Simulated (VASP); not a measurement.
Wanted: the native input for a VASP 6.6.1 run.

| Item | Value |
| --- | --- |
| Task | relaxation of cell and atoms |
| Functional | revPBE |
| Potentials or basis | VASP PAW PBE potentials, release 64 (Tl_d, Cl) |
| Cutoff | 600 eV |
| k mesh | 9 × 9 × 9 |
| Occupations | fermi-dirac, width 0.05 eV |
| Spin | no spin polarisation |
| Further INCAR settings | PREC = Normal; ALGO = Normal; EDIFF = 1e-07; AMIX = 0.6; IBRION = 2; EDIFFG = -0.02; NSW = 40; ISIF = 3 |

The structure of TlCl lies in POSCAR:

```
TlCl
1.0
    0.0000000000      3.2195507644      3.2195507644
    3.2195507644      0.0000000000      3.2195507644
    3.2195507644      3.2195507644      0.0000000000
Tl Cl
1 1
Direct
    0.0000000000      0.0000000000      0.0000000000
    0.5000000000      0.5000000000      0.5000000000
```

The cell comes from a database or a generator and needn't be the stable form of this composition.

These files were run (other wordings do the same):

INCAR

```
SYSTEM = TlCl
PREC = Normal ; ENCUT = 600
EDIFF = 1E-7 ; ISMEAR = -1
SIGMA = 0.05 ; LREAL = .FALSE.
LASPH = .TRUE. ; NELM = 60
ALGO = Normal ; ISIF = 3
LWAVE = .FALSE. ; LCHARG = .FALSE.
GGA = RE ; IBRION = 2
NSW = 40 ; EDIFFG = -0.02
AMIX = 0.6
```

KPOINTS

```
Automatic mesh
0
G
  9 9 9
  0 0 0
```

Potentials or basis: VASP PAW PBE potentials, release 64 (Tl_d, Cl).

Run with:

```console
$ cat potpaw_PBE.64/Tl_d/POTCAR potpaw_PBE.64/Cl/POTCAR > POTCAR
$ mpirun -np 1 vasp_std > vasp.out
```

It gave:

The relaxed volume is 37.52 Å³/atom. The relaxed cell is a = 4.735 Å, b = 4.735 Å, c = 4.735 Å, α = 60.00°, β = 60.00°, γ = 60.00°, the space group after relaxing (to 0.05 Å) is Fm-3m (No. 225) and the energy gained by relaxing is 25.1 meV/atom. The ionic steps are 4, the pressure after relaxing is 0.0 GPa and the band gap on the k mesh is 3.07 eV, direct.

Caveat: the PAW data sets were made with another functional, which shifts forces and pressure a little; spin-orbit coupling is left out, which as a rule narrows the gap of such compounds by several tenths of an eV; an odd mesh through Γ misses points on the zone boundary, where band edges often lie.

It took 33 s on 1 thread of AMD EPYC 9R45 96-Core Processor (Zen 5), on a shared host, peak memory 0.15 GiB.
